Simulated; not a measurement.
## Ga2Os: settings compared

The command:

```bash
dft run input.yaml --threads 1 --pin off --max-ram 2560MiB --backend cpu --events-out ev --progress --plain --runs-dir out
```

Input:

```yaml
crystal:
  lattice:
    - [0.0, 4.800594, 0.0]
    - [0.0, -2.400297, 4.429408]
    - [4.173681, 2.400297, 0.0]
  atoms:
    - { symbol: Os, position: [0.0, 0.0, 0.0] }
    - { symbol: Os, position: [0.25, 0.5, 0.5] }
    - { symbol: Ga, position: [0.67, 0.0, 0.66] }
    - { symbol: Ga, position: [0.33, 0.0, 0.34] }
    - { symbol: Ga, position: [0.58, 0.5, 0.84] }
    - { symbol: Ga, position: [0.92, 0.5, 0.16] }
  symmetry: { tolerance: 0.0003 }
kpoints:
  mp_grid: { grid: [5, 5, 5], shift: [0, 0, 0] }
magnetization:
  spin_polarized: false
scf:
  occupations: { method: fermi_dirac }
hamiltonian:
  pseudopotentials: { kind: paw }
  xc: pbe
basis:
  ecutwfc: 420
output:
  forces: true
  stress: true
  eigenvalues: true
```

Origin of the cell: a database entry, scaled a little.

The smearing width isn't typed, so it takes its default of 0.1 eV.

Output of this run (shortened):

```
Pseudopotentials: kind: paw
Pseudopotential: Os, paw, valence charge 16, recommended cutoff 420 eV (normal), Os.paw
Pseudopotential: Ga, paw, valence charge 13, recommended cutoff 420 eV (normal), Ga.paw
Functional definition: PBE
  exchange = pbe_x(kappa = kappa, mu = beta*pi^2/3)
  correlation = pbe_c(beta = beta)
Crystal: 6 atoms, lattice volume = 88.748 Å³
Basis set: ecut = 420 eV, 1711 PW (Γ), exchange–correlation on 72×72×72 points (8 copies of the dense FFT grid, shifted against one another)
Bands: 51, of which v1, the nominal top of the filled ones, is band 42 counted from 1 (41 counted from 0)
Symmetry: 8 space group operations
Space group: Fddd (ITA 70), of the structure as read, at distance tolerance 1.3e-3 Å
k-points: 27 of 125
[… 4 lines left out …]
Initial density: superposition of atomic densities (neutral atoms: chi_scale 0, normalization atom), corrected by the library's trained network
Functional: x = pbe(κ = 0.804, μ = 0.219515), c = pbe(β = 0.066725)
SCF iter   1: F=—  HF=-37902.018586 eV  Δρ=2.77e-3  dr2=2.50e-3  defer=3
SCF iter   2: F=—  HF=-37902.020988 eV  Δρ=1.59e-3  dr2=7.16e-4  defer=5
SCF iter   3: F=—  HF=-37902.021834 eV  Δρ=2.81e-4  dr2=3.56e-5  defer=5
SCF iter   4: F=—  HF=-37902.021811 eV  Δρ=1.00e-4  dr2=3.82e-6  defer=5
SCF iter   5: F=—  HF=-37902.021812 eV  Δρ=2.96e-5  dr2=2.73e-7  defer=5
SCF iter   6: F=-37902.021812 eV  HF=-37902.021812 eV  Δρ=3.54e-6  dr2=6.29e-9
SCF 1 converged in 6 iterations: F = -37902.021812 eV  dr2 = 6.29e-9
SCF converged after 6 iterations
Free energy (F): -37902.021812 eV
Harris-Foulkes:  -37902.021812 eV  (|F-HF|=1.92e-9)
Internal energy: -37902.017890 eV  (E = F + TS)
E sigma→0 (E₀):  -37902.019851 eV
Entropy (-TS):   -0.003922 eV (-0.654 meV/atom)
Fermi energy:    16.814680 eV
--- Per-component energies (eV) ---
  E_band       = -189.034428
  E_kinetic    = 1595.679332
  E_local      = -8205.527736  (includes V_loc(G=0)·N_el)
  E_nonlocal   = 1694.356141
  E_hartree    = 3798.580731
  E_xc         = -812.019053
  E_vxc        = -803.312156  (∫ρ·V_xc dr)
  E_paw        = -25980.955921  (= ΣΔE_a)
  E_vpaw       = -2067.390442  (= ΣTr[D̂ρ^β])
  E_aug_tail   = -0.000568  (compensation charges beyond the density's cutoff)
  E_ewald      = -9992.130815
  E_smearing   = -0.003922  (= −TS)
  Σ components = -37902.021812   (vs F -37902.021812, Δ=0.00e0)
--- Forces (eV/Å), atoms counted from 1 ---
  atom   1  Os    -0.000000     0.000000     0.000000
  atom   2  Os     0.000000     0.000000     0.000000
  atom   3  Ga     0.128024     0.000000     0.000000
  atom   4  Ga    -0.128024     0.000000     0.000000
  atom   5  Ga    -0.128024     0.000000     0.000000
  atom   6  Ga     0.128024     0.000000     0.000000
  max |Σ_I F_I| component: 5.55e-17 eV/Å
--- Stress (GPa, compression-positive) ---
       -1.937457       0.000000       0.000000
        0.000000      -2.499673       0.000000
        0.000000       0.000000      -4.067726
  P = ⅓ Tr σ = -2.8350 GPa (-28.350 kbar)
```

The same input was run again with these changes:

1. `scf.mixing.algorithm` default → anderson; `scf.mixing.beta` default → 0.1; `scf.occupations.width` default → 0.1
2. `scf.lower_state_search` default → "off"
3. `magnetization` { spin_polarized: false } → { spin_polarized: true } (starts: small); `hamiltonian.hubbard` default → { sites: [{ species: Os, l: d, u_eff: 3.0 }], double_counting: fll }; `scf.occupations.method` fermi_dirac → tetrahedron; typed moments: Os1 0.2, Os2 0.2, Ga3 0.2, Ga4 0.2, Ga5 0.2, Ga6 0.2
4. `hamiltonian.xc` pbe → revpbe

```
 run        end  SCF iterations  P (GPa)  max force component (eV/Å)  moment (μB)  ΔE(σ→0) (meV/atom)
base  converged               6    -2.83                       0.128            –                   0
   1  converged              10    -2.83                       0.128            –                0.00
   2  converged               6    -2.83                       0.128            –                0.00
   3  converged              15    -4.02                       0.110         0.00                   –
   4  converged               6    -0.39                       0.138            –                   –
```

Energies are compared only where functional, datasets, charge and starting cell are the same.

Caveats of the base run: no spin-orbit coupling, though heavy elements are present.

Run 3: a starting moment was lost; forces and stress under tetrahedra may miss the slope of the energy.
Run 4: forces of this functional can be a tenth off on datasets made under PBE.

The base run ran for 4.5 s of wall time on 1 CPU thread(s) of a shared host, from the program's own first density.
